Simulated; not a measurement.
The system is MgB2.

```
Mg B
1.0
     3.08500    0.00000    0.00000
    -1.54250    2.67169    0.00000
     0.00000    0.00000    3.52300
Mg B
1 2
Direct
  0.00000 0.00000 0.00000
  0.66667 0.33333 0.50000
  0.33333 0.66667 0.50000
```

Base run:

```yaml
Program: an electronic-structure code
Functional: LDA
Potentials_or_basis: all-electron LAPW, scalar-relativistic
Cutoff: 272 eV (chosen from the basis error)
Basis_error_allowed: 0.002 eV/atom
k_mesh: 10 × 10 × 8
Occupations: fermi-dirac, width 0.05 eV
Spin: no spin polarisation
```

Its results: pressure -7.5 GPa.

Question: After a change of settings the same cell gave: pressure -3.1 GPa. Which change was it?
A. functional from LDA to PBEsol
B. functional from LDA to r2SCAN
C. functional from LDA to PBE

Answer: A.

PBEsol binds less tightly than LDA, so the same cell stands under more pressure.

Cost: 4 timed runs behind this (inputs of 3 atoms) took 4 to 4.8 s of wall time each, on 2 threads of Arm Neoverse V2. The hosts were shared, so the times are rough. The program was a development build.
